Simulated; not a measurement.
The calculation used an electronic-structure code, DFT PBE, scalar-relativistic, plane waves, PAW. All cells share a 420 eV cutoff and Γ-centred k meshes spaced at most about 0.3 Å⁻¹ (2π included). No spin polarisation.

Temperature and zero-point effects are left out.

Problem. Order these relaxed structures of Ga2O3 by energy, lowest first, with the energy over the lowest of them.
A.

```xyz
5
Lattice="5.2915 0.0000 0.0000 -2.6458 4.5826 0.0000 0.0000 0.0000 2.6558" Properties=species:S:1:pos:R:3 pbc="T T T"
Ga    2.6458    1.5275    0.0000
Ga    0.0000    3.0551    0.0000
O     1.3229    2.2913    1.3279
O     2.6458    0.0000    1.3279
O    -1.3229    2.2913    1.3279
```

B.

```xyz
5
Lattice="3.0396 1.7549 4.1126 -3.0396 1.7549 4.1126 0.0000 -3.5098 4.1126" Properties=species:S:1:pos:R:3 pbc="T T T"
Ga    0.0000    0.0000    4.0832
Ga    0.0000    0.0000    8.2546
O     0.0000    1.7549    4.1126
O    -1.5198   -0.8775    4.1126
O     1.5198   -0.8775    4.1126
```

C.

```xyz
10
Lattice="6.2271 -1.5416 0.0000 6.2271 1.5416 0.0000 -1.3923 0.0000 5.7103" Properties=species:S:1:pos:R:3 pbc="T T T"
Ga    3.2982    0.0000    3.9163
Ga    7.7637    0.0000    1.7941
Ga   11.0484    0.0000    1.1722
Ga    0.0135    0.0000    4.5382
O     5.2417    0.0000    4.2446
O     5.8202    0.0000    1.4658
O     9.6844    0.0000    2.4878
O     1.3775    0.0000    3.2225
O     1.8843    0.0000    0.6236
O     9.1776    0.0000    5.0868
```

D.

```xyz
5
Lattice="-1.4695 1.9631 4.6426 1.4695 -1.9631 4.6426 1.4695 1.9631 -4.6426" Properties=species:S:1:pos:R:3 pbc="T T T"
Ga    0.0000    0.0000    6.0748
Ga    0.0000    0.0000    3.2103
O     0.0000    1.9631    0.0000
O     1.4695    0.0000    1.8478
O     0.0000    1.9631    2.7948
```

Solution. C (0 meV/atom), D (124 meV/atom), A (410 meV/atom), B (550 meV/atom). Forms: C C2/m; D Immm; A P6/mmm; B R-3m. Counting O atoms around Ga (those within 1.25 times the shortest such distance or 1.15 times the sum of covalent radii; a slash parts the counts of unlike sites): C has Ga 4/6; D has Ga 6; A has Ga 6; B has Ga 3. Origin: A, B and D, invented; C, reached from a Materials Project cell. Shaken at random and relaxed again, D came back.

No dispersion correction is applied, so the spacing and binding between layers, chains or molecules are poorly described (R-3m), and this can change margins and order among such cells. Cells without such a test can be saddle points. Some structure types and database cells were kept out of the candidates from the start, so a known form may be missing.
